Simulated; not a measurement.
Start of a relaxation, B put at a hollow Si-W-Si site (Si2W, I4/mmm (No. 139), (1 1 0) face):

```
CELL_PARAMETERS angstrom
4.52902 0.00000 0.00000
-2.26451 3.90787 0.00000
0.00000 0.00000 25.79353
ATOMIC_POSITIONS crystal
Si 0.16550 0.33100 0.32954
Si 0.83450 0.66900 0.32954
W 0.50000 0.00000 0.32954
Si 0.66550 0.33100 0.41733
Si 0.33450 0.66900 0.41733
W 0.00000 0.00000 0.41733
Si 0.16601 0.33203 0.50574
Si 0.83399 0.66797 0.50574
W 0.50000 0.00000 0.50387
Si 0.66143 0.32287 0.59451
Si 0.33857 0.67713 0.59451
W 0.00000 0.00000 0.58801
B 0.66667 0.00000 0.66352
```

Method: DFT PBEsol, scalar-relativistic, plane waves, PAW. Plane waves to 420 eV, a k mesh through Γ of 7×7×1 on the computed 13-atom cell and Gaussian smearing (0.10 eV); no spin polarisation. The cell repeats along c with a dipole correction in the vacuum.

Atoms 1, 2, 3, 4, 5, 6 (counted from 1) are held. The cell is fixed. Force threshold 0.03 eV/Å.

```
step E − E_final (eV) largest force (eV/Å)
   1             1.218                 2.879
   2             0.523                 2.078
   3             0.225                 0.786
   4             0.079                 0.522
   5             0.039                 0.521
   6             0.005                 0.129
   7             0.001                 0.072
   8             0.000                 0.032
   9             0.000                 0.024
```

Q: What is the final structure?

A:
```yaml
crystal:
  lattice:
    - [4.52902, 0.00000, 0.00000]
    - [-2.26451, 3.90787, 0.00000]
    - [0.00000, 0.00000, 25.79353]
  atoms:
    - { symbol: Si, position: [0.16550, 0.33100, 0.32954] }
    - { symbol: Si, position: [0.83450, 0.66900, 0.32954] }
    - { symbol: W, position: [0.50000, 0.00000, 0.32954] }
    - { symbol: Si, position: [0.66550, 0.33100, 0.41733] }
    - { symbol: Si, position: [0.33450, 0.66900, 0.41733] }
    - { symbol: W, position: [0.00000, 0.00000, 0.41733] }
    - { symbol: Si, position: [0.16674, 0.33081, 0.50481] }
    - { symbol: Si, position: [0.83593, 0.66919, 0.50481] }
    - { symbol: W, position: [0.50118, 0.00000, 0.50495] }
    - { symbol: Si, position: [0.67280, 0.36576, 0.59302] }
    - { symbol: Si, position: [0.30704, 0.63424, 0.59302] }
    - { symbol: W, position: [0.00824, 0.00000, 0.59049] }
    - { symbol: B, position: [0.60356, 0.00000, 0.63884] }
```

The end is the local minimum or symmetric point that this start leads to. The slab is only 6.8 Å thick, so the energy isn't converged with thickness.

Spin–orbit coupling is left out, which can shift energies with elements as heavy as these.

Cost: 1 run of about 3.3 core-minutes, on AMD EPYC 9R45 (Zen 5) (shared hosts).